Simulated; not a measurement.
Geometry optimisation: input, command and trajectory.

```yaml
crystal:
  lattice:
    - [-1.9568679508, 1.9568679508, 6.3923829238]
    - [1.9568679508, -1.9568679508, 6.3923829238]
    - [1.9568679508, 1.9568679508, -6.3923829238]
  atoms:
    - { symbol: Ba, position: [0.0, 0.0, 0.0] }
    - { symbol: Zn, position: [0.75, 0.25, 0.5] }
    - { symbol: Zn, position: [0.25, 0.75, 0.5] }
    - { symbol: P, position: [0.3628737245, 0.3628737245, 0.0] }
    - { symbol: P, position: [0.6371262755, 0.6371262755, 0.0] }
basis:
  ecutwfc: 420
kpoints:
  mp_grid: { grid: [12, 12, 12] }
hamiltonian:
  xc: pbe
scf:
  occupations: { method: gaussian, width: 0.1 }
output:
  forces: true
  stress: true
  eigenvalues: true
relax:
  adjacent_minimum: "off"
  f_tol: 0.01
  max_steps: 30
  cell: { stress_tol: 0.1, fix: [volume] }
```

```bash
dft run input.yaml --threads 1 --pin off --max-ram 2560MiB --backend cpu --events-out ev --progress --plain --runs-dir out
```

All numbers below come from DFT PBE, scalar-relativistic, plane waves, PAW.

The volume is held at 0.91 times that of the relaxed cell.

Of 4 frames 3 are shown, positions in Å and forces in eV/Å; the SCF threshold varies from step to step. Steps run on the plane waves of an earlier cell, with a Pulay correction in the pressure. The basis is chosen afresh for the last frame, the zero of the energies, and at times for earlier ones too; energy and pressure step there, also at an unchanged geometry.

```xyz
5
Lattice="-1.9569 1.9569 6.3924 1.9569 -1.9569 6.3924 1.9569 1.9569 -6.3924" Properties=species:S:1:pos:R:3:forces:R:3 pbc="T T T" step=1 free_energy_over_end_meV_per_atom=0.61 pressure_GPa=6.64
Ba    0.0000    0.0000    0.0000    0.0000    0.0000    0.0000
Zn    0.0000    1.9569    3.1962    0.0000    0.0000    0.0000
Zn    1.9569    0.0000    3.1962    0.0000    0.0000    0.0000
P     0.0000    0.0000    4.6393    0.0000    0.0000    0.1768
P     0.0000    0.0000    8.1455    0.0000    0.0000   -0.1768
5
Lattice="-1.9602 1.9602 6.3704 1.9602 -1.9602 6.3704 1.9602 1.9602 -6.3704" Properties=species:S:1:pos:R:3:forces:R:3 pbc="T T T" step=2 free_energy_over_end_meV_per_atom=0.01 pressure_GPa=6.37
Ba    0.0000    0.0000    0.0000    0.0000    0.0000    0.0000
Zn    0.0000    1.9602    3.1852    0.0000    0.0000    0.0000
Zn    1.9602    0.0000    3.1852    0.0000    0.0000    0.0000
P     0.0000    0.0000    4.6371    0.0000    0.0000    0.0279
P     0.0000    0.0000    8.1037    0.0000    0.0000   -0.0279
5
Lattice="-1.9600 1.9600 6.3720 1.9600 -1.9600 6.3720 1.9600 1.9600 -6.3720" Properties=species:S:1:pos:R:3:forces:R:3 pbc="T T T" step=4 free_energy_over_end_meV_per_atom=0.00 pressure_GPa=6.34
Ba    0.0000    0.0000    0.0000    0.0000    0.0000    0.0000
Zn    0.0000    1.9600    3.1860    0.0000    0.0000    0.0000
Zn    1.9600    0.0000    3.1860    0.0000    0.0000    0.0000
P     0.0000    0.0000    4.6405    0.0000    0.0000    0.0012
P     0.0000    0.0000    8.1034    0.0000    0.0000   -0.0012
```

It took 120 s on 1 thread of Intel(R) Xeon(R) Platinum 8259CL CPU @ 2.50GHz (Skylake/Cascade Lake), with other jobs on the host, peak memory 0.68 GiB.